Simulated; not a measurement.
A run of the program is set up as follows.

File input.yaml:

```yaml
crystal:
  lattice:
    - [0.0, 2.843, 2.843]
    - [2.843, 0.0, 2.843]
    - [2.843, 2.843, 0.0]
  atoms:
    - { symbol: Ca, position: [0.0, 0.0, 0.0] }
    - { symbol: S, position: [0.5, 0.5, 0.5] }
kpoints:
  mp_grid: { grid: [8, 8, 8] }
  band_path:
    path:
      - [0.0, 0.0, 0.0]
      - [0.5, 0.0, 0.5]
      - [0.5, 0.25, 0.75]
      - [0.375, 0.375, 0.75]
      - [0.0, 0.0, 0.0]
      - [0.5, 0.5, 0.5]
      - [0.625, 0.25, 0.625]
      - [0.5, 0.25, 0.75]
    npoints: 8
scf:
  occupations: { method: fermi_dirac, width: 0.05 }
hamiltonian:
  xc: pbesol
  pseudopotentials: { kind: all_electron, lapw: { basis_error: 0.001 } }
output:
  forces: true
  stress: true
  eigenvalues: true
```

Potentials or basis: all-electron LAPW, scalar-relativistic.

Run with:

```sh
$ dft run input.yaml --threads 1 --pin off --max-ram 3072MiB --backend cpu --events-out ev --progress --plain --runs-dir out
```

Predict the band gap along the path.

2.23 eV, indirect (least direct gap 3.05 eV).

Predict the pressure.

-1.6 GPa.

What does it give for the band gap on the k mesh?

2.23 eV, indirect (least direct gap 3.05 eV).

Levels at the corners of the path, in eV from the valence-band top:
```tsv
point	band 10	band 11	band 12	band 13	band 14	band 15
Γ	0.00	0.00	0.00	4.00	4.09	4.09
X	-2.33	-0.82	-0.82	2.23	5.58	5.91
W	-1.83	-1.83	-1.58	4.75	4.75	5.94
K	-2.09	-1.92	-1.04	3.58	6.28	6.39
Γ	0.00	0.00	0.00	4.00	4.09	4.09
L	-3.17	-1.18	-1.18	5.05	6.03	6.18
U	-2.09	-1.92	-1.04	3.58	6.28	6.39
W	-1.83	-1.83	-1.58	4.75	4.75	5.94
```

Time and hardware: a run of the PBEsol band structure behind this (2 atoms in its input) needed 5 s (wall time) on one thread of Arm Neoverse V2, with a peak memory of 0.23 GiB. The host was shared with other jobs. The program was a development build.
